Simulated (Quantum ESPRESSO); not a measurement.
## BaO under changes of volume

One of the cells (20.797 Å³/atom); the others are scaled copies at fixed shape and fractional positions:

```
CELL_PARAMETERS angstrom
0.00000 2.75000 2.75000
2.75000 0.00000 2.75000
2.75000 2.75000 0.00000
ATOMIC_POSITIONS crystal
Ba 0.00000 0.00000 0.00000
O 0.50000 0.50000 0.50000
```

| Item | Value |
| --- | --- |
| Program | Quantum ESPRESSO 7.5 |
| Functional | LDA |
| Potentials or basis | GBRV 1.5 LDA |
| Cutoff | 612 eV |
| Density cutoff | 4898 eV |
| k mesh | 8 × 8 × 8 |
| Occupations | fermi-dirac, width 0.05 eV |
| Spin | no spin polarisation |

| volume (Å³/atom) | energy over the lowest point (meV/atom) | pressure (GPa) | gap on the mesh (eV) |
| --- | --- | --- | --- |
| 19.549 | 9.09 | 3.7 | 1.57 |
| 19.965 | 2.02 | 1.6 | 1.66 |
| 20.381 | 0.00 | -0.2 | 1.74 |
| 20.797 | 2.50 | -1.9 | 1.82 |
| 21.213 | 9.02 | -3.3 | 1.89 |
| 21.629 | 19.16 | -4.6 | 1.96 |
| 22.045 | ? | ? | ? |

Problem. What does the run at 22.045 Å³/atom give?

Solution. Energy over the lowest point 32.49 meV/atom; pressure -5.8 GPa; gap on the mesh 2.02 eV.

Worked out: A Birch-Murnaghan fit of order 3 (a polynomial in V^(-2/3)) to the other rows has its minimum at 20.35 Å³/atom with B0 = V·E''(V) = 86 GPa and B' = 4.5. It gives 32.52 meV/atom at 22.045 Å³/atom, against the run's 32.49, and -dE/dV = -5.7 GPa, against -5.8. A straight line through the other rows of the gap, of slope 3.85 eV per unit of ln V (its deformation potential), extrapolates to 2.04 eV, against the run's 2.02.

Energies are extrapolated to zero smearing.

Caveats: spin-orbit coupling is left out, which moves the levels of the heavy elements.

A mesh can miss the band edges.

Time and hardware: 7 timed runs behind this (LDA single point; inputs of 2 atoms) took 7.6 to 11 s of wall time each (median 8.1 s), on 2 MPI ranks of Arm Neoverse V2. Launch command: `OMP_NUM_THREADS=1 mpirun -n 2 pw.x -nk 2 -in pw.in > pw.out`. The hosts were shared with other jobs, which can slow a run.
